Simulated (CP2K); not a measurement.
MnPd: equation of state with PBEsol

MnPd:

```
Pd Mn
1.0
     3.11013    0.00000    0.00000
     0.00000    3.11013    0.00000
     0.00000    0.00000    3.11013
Pd Mn
1 1
Direct
  0.50000 0.50000 0.50000
  0.00000 0.00000 0.00000
```

The cell comes from a database or a generator and needn't be the stable form of this composition.

| Property | Result |
| --- | --- |
| Program | CP2K 2026.2 |
| Task | equation of state |
| Functional | PBEsol |
| Potentials or basis | GTH_POTENTIALS Pd GTH-PBE-q18, Mn GTH-PBE-q15; TZVP-MOLOPT-SR-GTH basis |
| Density cutoff | 6803 eV |
| k mesh | 9 × 9 × 9 |
| Occupations | fermi-dirac, width 0.01 eV |
| Spin | collinear spin, ferromagnetic start |
| Starting moments | [0.0, 4.0] μB |

```
Equilibrium volume                      : 14.54 Å³/atom
Bulk modulus                            : 138 GPa
Pressure derivative of the bulk modulus : 3.7 (rough: it moves with the points fitted)
```

Energy against volume, from the lowest point:
```tsv
volume (Å³/atom)	energy (meV/atom)
14.139	4.60
14.440	0.00
14.741	0.68
15.042	6.63
15.343	17.03
15.644	31.73
15.944	50.01
```

All runs of the series together: 16 min on 1 thread of Intel(R) Xeon(R) 6975P-C (Granite Rapids) (shared host).

Caveat: the potentials were made for another functional, which shifts forces and pressure; the basis of atomic orbitals isn't converged, which shifts pressures, moduli and gaps.
